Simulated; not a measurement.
# Convergence of ScAs

```xyz
2
Lattice="0.0000 2.7435 2.7435 2.7435 0.0000 2.7435 2.7435 2.7435 0.0000" Properties=species:S:1:pos:R:3 pbc="T T T"
Sc    0.0000    0.0000    0.0000
As    2.7435    2.7435    2.7435
```

Atom numbers follow the list: Sc1, As2.

The cell is COD entry 9008711, as deposited and not checked against the literature; nothing was relaxed. It differs from other determinations.

Theory: DFT, PBE, all-electron LAPW, scalar-relativistic.

Settings: a Γ-centred 10×10×10 k mesh, Fermi–Dirac smearing of 0.03 eV, basis error target 0.5 meV/atom, no spin polarisation. One setting is then changed at a time.

| k mesh | free energy less the base's (meV/atom) | P (GPa) | cutoff chosen (eV) |
| --- | --- | --- | --- |
| 10×10×10 (base) | 0.0 | -0.16 | 251 |
| 3×3×3 | 103 | 0.43 | 251 |
| 5×5×5 | 6.5 | 0.00 | 251 |
| 8×8×8 | -0.3 | -0.12 | 251 |
| 14×14×14 | -0.3 | -0.14 | 251 |

Run times: 5 timed runs behind this (inputs of 2 atoms) needed 1.4 to 23 s of wall time each (median 4.4 s), on one thread of Intel Xeon 6975P-C (Granite Rapids), where recorded. Some hosts were shared, so the times are rough. The program was a development build.
